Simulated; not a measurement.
# CaS (Oldhamite): the effect of functional

CaS (Oldhamite):

```xyz
2
Lattice="0.0000 2.8988 2.8988 2.8988 0.0000 2.8988 2.8988 2.8988 0.0000" Properties=species:S:1:pos:R:3 pbc="T T T"
Ca    0.0000    0.0000    0.0000
S     2.8988    2.8988    2.8988
```

The cell isn't the ideal one: volume scaled by 1.06.

Alike in all runs:

* Program: an electronic-structure code
* Task: single point
* Potentials or basis: all-electron LAPW, scalar-relativistic
* Cutoff: 160 eV (chosen from the basis error)
* Basis error allowed: 0.001 eV/atom
* k mesh: 8 × 8 × 8
* Occupations: fermi-dirac, width 0.05 eV
* Spin: no spin polarisation

```csv
functional,gap on the mesh (eV),pressure (GPa)
LDA,2.26,-6.4
PBEsol,?,?
r2SCAN,2.91,-2.9
```

Q: What does the run with functional PBEsol give?

A: gap on the mesh 2.36 eV; pressure -4.5 GPa.

A k mesh can miss the band edges.

Runs at the PBE level aren't shown here.

Time and hardware: 3 timed runs behind this (inputs of 2 atoms) took 3.6 to 5.6 s of wall time each, on one thread of AMD EPYC 7R43 (Zen 3). The hosts were shared, so the times are rough. The program was a development build.
